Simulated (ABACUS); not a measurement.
# SrNbO3 (Pm-3m) in ABACUS: reference runs

Reference runs on SrNbO3: the cell as given and a disturbed copy.

All numbers are computed with ABACUS 3.10.1; they aren't measurements. Logs are shortened: lines on timing, memory, paths and dates and some standing lists are left out, and cuts for length are marked.

## 1. Starting point

The structure is cubic, space group Pm-3m (No. 221). The conventional cell has a = 4.070 Å, b = 4.070 Å, c = 4.070 Å, α = 90.00°, β = 90.00°, γ = 90.00°. Around Nb (site symmetry m-3m) lie 6 O at 2.03 Å. Sr (site symmetry m-3m) is surrounded by 12 O at 2.88 Å. O (site symmetry 4/mmm) has 2 Nb at 2.03 Å as nearest neighbours.

The cell comes from a database or a generator and needn't be the stable form of this composition.

## 2. Single point, PBE

INPUT

```
INPUT_PARAMETERS
suffix              SrNbO3
calculation         scf
basis_type          pw
pseudo_dir          ./
symmetry            1
dft_functional      pbe
ecutwfc             84
pseudo_rcut         10
nspin               1
nbands              26
ks_solver           dav
smearing_method     fd
smearing_sigma      0.00367493
scf_thr             1e-08
scf_nmax            100
mixing_type         broyden
mixing_beta         0.7
cal_force           1
cal_stress          1
kpar                4
```

STRU

```
ATOMIC_SPECIES
Nb 92.9064 Nb.upf
Sr 87.6200 Sr.upf
O 15.9990 O.upf

LATTICE_CONSTANT
1.8897261246

LATTICE_VECTORS
4.0696897567 0.0000000000 0.0000000000
0.0000000000 4.0696897567 0.0000000000
0.0000000000 0.0000000000 4.0696897567

ATOMIC_POSITIONS
Direct

Nb
0.0
1
0.0000000000 0.0000000000 0.0000000000 1 1 1

Sr
0.0
1
0.5000000000 0.5000000000 0.5000000000 1 1 1

O
0.0
3
0.5000000000 0.0000000000 0.0000000000 1 1 1
0.0000000000 0.0000000000 0.5000000000 1 1 1
0.0000000000 0.5000000000 0.0000000000 1 1 1
```

KPT

```
K_POINTS
0
Gamma
7 7 7 0 0 0
```

Potentials or basis: PseudoDojo NC SR 0.4.1 PBE standard, plane waves.

Run with:

```console
> OMP_NUM_THREADS=1 mpirun -np 4 abacus > log
```

running log:

```text
ABACUS v3.10.1

               Atomic-orbital Based Ab-initio Computation at UStc

 ------------------------------------------------------------------------------------

 READING GENERAL INFORMATION
                           global_out_dir = OUT.SrNbO3/
                           global_in_card = INPUT
                               pseudo_dir = ./
                              orbital_dir =
                                    DSIZE = 4
                                    GSIZE = 1

 READING UNITCELL INFORMATION
                                    ntype = 3
                  lattice constant (Bohr) = 1.88973
              lattice constant (Angstrom) = 1

 READING ATOM TYPE 1
                               atom label = Nb
                      L=0, number of zeta = 1
                      L=1, number of zeta = 1
                      L=2, number of zeta = 1
             number of atom for this type = 1

 READING ATOM TYPE 2
                               atom label = Sr
                      L=0, number of zeta = 1
                      L=1, number of zeta = 1
                      L=2, number of zeta = 1
             number of atom for this type = 1

 READING ATOM TYPE 3
                               atom label = O
                      L=0, number of zeta = 1
                      L=1, number of zeta = 1
                      L=2, number of zeta = 1
             number of atom for this type = 3

                        TOTAL ATOM NUMBER = 5
DIRECT COORDINATES
    atom                   x                   y                   z     mag                  vx                  vy                  vz
taud_Nb1            0.0000000000        0.0000000000        0.0000000000  0.0000        0.0000000000        0.0000000000        0.0000000000
taud_Sr1            0.5000000000        0.5000000000        0.5000000000  0.0000        0.0000000000        0.0000000000        0.0000000000
taud_O1            0.5000000000        0.0000000000        0.0000000000  0.0000        0.0000000000        0.0000000000        0.0000000000
taud_O2            0.0000000000        0.0000000000        0.5000000000  0.0000        0.0000000000        0.0000000000        0.0000000000
taud_O3            0.0000000000        0.5000000000        0.0000000000  0.0000        0.0000000000        0.0000000000        0.0000000000

                          Volume (Bohr^3) = 454.863
                             Volume (A^3) = 67.4036

 Lattice vectors: (Cartesian coordinate: in unit of a_0)
             +4.06969                  +0                  +0
                   +0            +4.06969                  +0
                   +0                  +0            +4.06969
 Reciprocal vectors: (Cartesian coordinate: in unit of 2 pi/a_0)
            +0.245719                  -0                  +0
                   -0           +0.245719                  -0
[... 208 lines left out ...]
 projector 2 L=0
 projector 3 L=1
 projector 4 L=1
 projector 5 L=2
      TOTAL NUMBER OF NONLOCAL PROJECTORS = 75

 Init Non-Local PseudoPotential table :
 Init Non-Local-Pseudopotential done.

                                     npwx = 5926

 Make real space PAO into reciprocal space.
       max mesh points in Pseudopotential = 1001
     dq(describe PAO in reciprocal space) = 0.01
                                    max q = 1104

 number of pseudo atomic orbitals for Nb is 4
WARNING: norm of atomic wavefunction # 3 of atomic type Nb is 0.999884, renormalized
WARNING: norm of atomic wavefunction # 4 of atomic type Nb is 0.999302, renormalized

 number of pseudo atomic orbitals for Sr is 3
WARNING: norm of atomic wavefunction # 3 of atomic type Sr is 0.997913, renormalized

 number of pseudo atomic orbitals for O is 2

 -------------------------------------------
 SELF-CONSISTENT
 -------------------------------------------
                                 init_chg = atomic

 PW ALGORITHM --------------- ION=   1  ELEC=   1--------------------------------

 Density error is 1.80274696352
                          Error Threshold = 0.01
----------------------------------------------------------
     Energy           Rydberg                 eV
----------------------------------------------------------
 E_KohnSham     -292.0047927431      -3972.9290246155
 E_Harris       -289.1534059400      -3934.1339168905
 E_Fermi        1.0453580221         14.2228255509
----------------------------------------------------------
[... 99 lines left out ...]
 Density error is 1.83073514119e-09
                          Error Threshold = 3.5686774447e-11
----------------------------------------------------------
     Energy           Rydberg                 eV
----------------------------------------------------------
 E_KohnSham     -292.8282426542      -3984.1326354232
 E_KS(sigma->0) -292.8279042916      -3984.1280317646
 E_Harris       -292.8280289435      -3984.1297277402
 E_band         -12.7849436947       -173.9480828576
 E_one_elec     -65.6778992139       -893.5936619783
 E_Hartree      56.6164255745        770.3059882056
 E_xc           -68.1010691121       -926.5625798169
 E_Ewald        -215.6650231775      -2934.2731745163
 E_entropy(-TS) -0.0006767251        -0.0092073173
 E_descf        0.0000000000         0.0000000000
 E_exx          0.0000000000         0.0000000000
 E_Fermi        0.9678446410         13.1682018966
----------------------------------------------------------

 charge density convergence is achieved
 final etot is -3984.1326354 eV
 EFERMI = 13.168201897 eV

 STATE ENERGY(eV) AND OCCUPATIONS    NSPIN == 1
 1/5 kpoint (Cartesian) = 0.0000 0.0000 0.0000 (5887 pws)
       1       -43.4870     0.00583090
       2       -23.2815     0.00583090
       3       -19.6607     0.00583090
       4       -19.6607     0.00583090
       5       -19.6607     0.00583090
       6       -7.15398     0.00583090
[... 130 lines left out ...]
      25        15.6297    2.91595e-23
      26        15.6464    2.08542e-23

------------------------------------------------------------------------------------------
 TOTAL-FORCE (eV/Angstrom)
------------------------------------------------------------------------------------------
                       Nb1         0.0000000000         0.0000000000         0.0000000000
                       Sr1         0.0000000000         0.0000000000         0.0000000000
                        O1         0.0000000000         0.0000000000         0.0000000000
                        O2         0.0000000000         0.0000000000         0.0000000000
                        O3         0.0000000000         0.0000000000         0.0000000000
------------------------------------------------------------------------------------------

----------------------------------------------------------------
 TOTAL-STRESS (KBAR)
----------------------------------------------------------------
       -14.1965827760        -0.0000000000         0.0000000000
         0.0000000000       -14.1965827760         0.0000000000
        -0.0000000000        -0.0000000000       -14.1965827760
----------------------------------------------------------------
 TOTAL-PRESSURE: -14.196583 KBAR

 --------------------------------------------
 !FINAL_ETOT_IS -3984.1326354232269296 eV
 --------------------------------------------
```

It took 19 s on 4 MPI ranks of Intel Xeon Platinum 8259CL at 2.50GHz (Skylake/Cascade Lake), shared host; peak memory 0.52 GiB.

Results:

```
Free energy            : -3984.1326 eV
Pressure               : -1.4 GPa
Band gap on the k mesh : none (metal or under the smearing width)
```

Caveat: an odd number of electrons without spin polarisation forces a metal; a magnetic or distorted state may lie lower.

## 3. Single point, PBE (atoms moved at random, drawn with an rms of 0.05 Å)

INPUT is that of step 2.

STRU

```
ATOMIC_SPECIES
Nb 92.9064 Nb.upf
Sr 87.6200 Sr.upf
O 15.9990 O.upf

LATTICE_CONSTANT
1.8897261246

LATTICE_VECTORS
4.0696897567 0.0000000000 0.0000000000
0.0000000000 4.0696897567 0.0000000000
0.0000000000 0.0000000000 4.0696897567

ATOMIC_POSITIONS
Direct

Nb
0.0
1
0.0008520000 -0.0093530000 0.0064920000 1 1 1

Sr
0.0
1
0.5007880000 0.5150940000 0.4951850000 1 1 1

O
0.0
3
0.5095340000 -0.0150360000 0.0044980000 1 1 1
-0.0057430000 -0.0021650000 0.5033190000 1 1 1
-0.0163400000 0.5006790000 -0.0113230000 1 1 1
```

KPT is that of step 2.

Potentials or basis: PseudoDojo NC SR 0.4.1 PBE standard, plane waves.

Run with:

```console
> OMP_NUM_THREADS=1 mpirun -np 4 abacus > log
```

running log:

```text
ABACUS v3.10.1

               Atomic-orbital Based Ab-initio Computation at UStc

 ------------------------------------------------------------------------------------

 READING GENERAL INFORMATION
                           global_out_dir = OUT.SrNbO3/
                           global_in_card = INPUT
                               pseudo_dir = ./
                              orbital_dir =
                                    DSIZE = 4
                                    GSIZE = 1

 READING UNITCELL INFORMATION
                                    ntype = 3
                  lattice constant (Bohr) = 1.88973
              lattice constant (Angstrom) = 1

 READING ATOM TYPE 1
                               atom label = Nb
                      L=0, number of zeta = 1
                      L=1, number of zeta = 1
                      L=2, number of zeta = 1
             number of atom for this type = 1

 READING ATOM TYPE 2
                               atom label = Sr
                      L=0, number of zeta = 1
                      L=1, number of zeta = 1
                      L=2, number of zeta = 1
             number of atom for this type = 1

 READING ATOM TYPE 3
                               atom label = O
                      L=0, number of zeta = 1
                      L=1, number of zeta = 1
                      L=2, number of zeta = 1
             number of atom for this type = 3

                        TOTAL ATOM NUMBER = 5
DIRECT COORDINATES
    atom                   x                   y                   z     mag                  vx                  vy                  vz
taud_Nb1            0.0008520000        0.9906470000        0.0064920000  0.0000        0.0000000000        0.0000000000        0.0000000000
taud_Sr1            0.5007880000        0.5150940000        0.4951850000  0.0000        0.0000000000        0.0000000000        0.0000000000
taud_O1            0.5095340000        0.9849640000        0.0044980000  0.0000        0.0000000000        0.0000000000        0.0000000000
taud_O2            0.9942570000        0.9978350000        0.5033190000  0.0000        0.0000000000        0.0000000000        0.0000000000
taud_O3            0.9836600000        0.5006790000        0.9886770000  0.0000        0.0000000000        0.0000000000        0.0000000000

                          Volume (Bohr^3) = 454.863
                             Volume (A^3) = 67.4036

 Lattice vectors: (Cartesian coordinate: in unit of a_0)
             +4.06969                  +0                  +0
                   +0            +4.06969                  +0
                   +0                  +0            +4.06969
 Reciprocal vectors: (Cartesian coordinate: in unit of 2 pi/a_0)
            +0.245719                  -0                  +0
                   -0           +0.245719                  -0
                   +0                  -0           +0.245719
 The esolver type has been set to : ksdft_pw

                PAO radial cut off (Bohr) = 10

 Read in pseudopotential file is Nb.upf
                     pseudopotential type = NC
          exchange-correlation functional = PBE
                 nonlocal core correction = 1
                        valence electrons = 13
                                     lmax = 2
                           number of zeta = 4
                     number of projectors = 6
                           L of projector = 0
                           L of projector = 0
                           L of projector = 1
                           L of projector = 1
                           L of projector = 2
                           L of projector = 2
                PAO radial cut off (Bohr) = 10

 Read in pseudopotential file is Sr.upf
                     pseudopotential type = NC
          exchange-correlation functional = PBE
                 nonlocal core correction = 1
                        valence electrons = 10
                                     lmax = 2
                           number of zeta = 3
                     number of projectors = 6
                           L of projector = 0
                           L of projector = 0
[... 152 lines left out ...]
       minimum distributed K point number = 43
[... stars of the k points ...]

[... K-POINTS CARTESIAN COORDINATES: 43 rows ...]

[... K-POINTS DIRECT COORDINATES: 43 rows ...]

 SETUP PLANE WAVES FOR WAVE FUNCTIONS
     energy cutoff for wavefunc (unit:Ry) = 84
              fft grid for wave functions = [ 45, 45, 45 ]
                    number of plane waves = 6931
                         number of sticks = 437

 PARALLEL PW FOR WAVE FUNCTIONS
     PROC   COLUMNS(POT)             PW
        1            437           6931
 --------------- sum -------------------
        1            437           6931

 SETUP NONLOCAL PSEUDOPOTENTIALS IN PLANE WAVE BASIS
 Nb non-local projectors:
 projector 1 L=0
 projector 2 L=0
 projector 3 L=1
 projector 4 L=1
 projector 5 L=2
 projector 6 L=2
 Sr non-local projectors:
 projector 1 L=0
 projector 2 L=0
 projector 3 L=1
 projector 4 L=1
 projector 5 L=2
 projector 6 L=2
 O non-local projectors:
 projector 1 L=0
 projector 2 L=0
 projector 3 L=1
 projector 4 L=1
 projector 5 L=2
      TOTAL NUMBER OF NONLOCAL PROJECTORS = 75

 Init Non-Local PseudoPotential table :
 Init Non-Local-Pseudopotential done.

                                     npwx = 5936

 Make real space PAO into reciprocal space.
       max mesh points in Pseudopotential = 1001
     dq(describe PAO in reciprocal space) = 0.01
                                    max q = 1104

 number of pseudo atomic orbitals for Nb is 4
WARNING: norm of atomic wavefunction # 3 of atomic type Nb is 0.999884, renormalized
WARNING: norm of atomic wavefunction # 4 of atomic type Nb is 0.999302, renormalized

 number of pseudo atomic orbitals for Sr is 3
WARNING: norm of atomic wavefunction # 3 of atomic type Sr is 0.997913, renormalized

 number of pseudo atomic orbitals for O is 2

 -------------------------------------------
 SELF-CONSISTENT
 -------------------------------------------
                                 init_chg = atomic

 PW ALGORITHM --------------- ION=   1  ELEC=   1--------------------------------

 Density error is 1.81386675496
                          Error Threshold = 0.01
----------------------------------------------------------
     Energy           Rydberg                 eV
----------------------------------------------------------
 E_KohnSham     -291.9936565807      -3972.7775093528
 E_Harris       -289.1209282270      -3933.6920349357
 E_Fermi        1.0453641087         14.2229083628
----------------------------------------------------------
[... 123 lines left out ...]
 Density error is 2.15865478777e-09
                          Error Threshold = 3.71997469923e-11
----------------------------------------------------------
     Energy           Rydberg                 eV
----------------------------------------------------------
 E_KohnSham     -292.8224825228      -3984.0542648151
 E_KS(sigma->0) -292.8221410830      -3984.0496192883
 E_Harris       -292.8224922185      -3984.0543967316
 E_band         -12.7853459937       -173.9535564155
 E_one_elec     -66.0147028084       -898.1761099703
 E_Hartree      56.7886596491        772.6493530103
 E_xc           -68.1072835717       -926.6471318762
 E_Ewald        -215.4884729122      -2931.8710849252
 E_entropy(-TS) -0.0006828796        -0.0092910537
 E_descf        0.0000000000         0.0000000000
 E_exx          0.0000000000         0.0000000000
 E_Fermi        0.9681644885         13.1725536448
----------------------------------------------------------

 charge density convergence is achieved
 final etot is -3984.0542648 eV
 EFERMI = 13.172553645 eV

 STATE ENERGY(eV) AND OCCUPATIONS    NSPIN == 1
 1/43 kpoint (Cartesian) = 0.0000 0.0000 0.0000 (5887 pws)
       1       -43.4924     0.00583090
       2       -23.2636     0.00583090
       3       -19.6770     0.00583090
       4       -19.6678     0.00583090
       5       -19.6644     0.00583090
       6       -7.16317     0.00583090
[... 158 lines left out ...]
      25        15.6444    3.95337e-24
      26        15.6760    2.09739e-24

[... levels at 37 further k points ...]

------------------------------------------------------------------------------------------
 TOTAL-FORCE (eV/Angstrom)
------------------------------------------------------------------------------------------
                       Nb1         0.0026330831         0.6618125419        -0.5336676600
                       Sr1         0.0801143977        -0.1475058079         0.1248755576
                        O1        -0.9047819229         0.1795164043         0.0755770679
                        O2         0.3079432394        -0.0803349359        -0.0581686036
                        O3         0.5140912027        -0.6134882024         0.3913836381
------------------------------------------------------------------------------------------

----------------------------------------------------------------
 TOTAL-STRESS (KBAR)
----------------------------------------------------------------
        -9.5252122478        -0.6949417305        -0.1539029096
        -0.6949417305        -8.1736369535        -0.5665118460
        -0.1539029096        -0.5665118460       -11.4328368459
----------------------------------------------------------------
 TOTAL-PRESSURE: -9.710562 KBAR

 --------------------------------------------
 !FINAL_ETOT_IS -3984.0542648151345020 eV
 --------------------------------------------
```

Wall time 2.9 min (4 MPI ranks of Intel Xeon Platinum 8259CL at 2.50GHz (Skylake/Cascade Lake), shared host); peak memory 0.92 GiB.

What came out:

- Free energy: -3984.0543 eV
- Pressure: -1.0 GPa
- Largest force: 0.926 eV/Å
- Band gap on the k mesh: none (metal or under the smearing width)

Forces on the atoms (eV/Å):
```
Nb   0.003  0.662 -0.534
Sr   0.080 -0.148  0.125
O   -0.905  0.180  0.076
O    0.308 -0.080 -0.058
O    0.514 -0.613  0.391
```

Stress tensor (GPa, compression positive):
```
-0.95 -0.07 -0.02
-0.07 -0.82 -0.06
-0.02 -0.06 -1.14
```

Levels at points of the mesh, in eV from the Fermi level:
```tsv
k point	band 16	band 17	band 18	band 19	band 20	band 21	band 22	band 23	band 24	band 25
(0.00, 0.00, 0.00)	-4.55	-4.53	-3.97	-3.93	-3.91	-1.07	-1.04	-0.96	1.71	1.90
```

Caveat: an odd number of electrons without spin polarisation forces a metal; a magnetic or distorted state may lie lower.
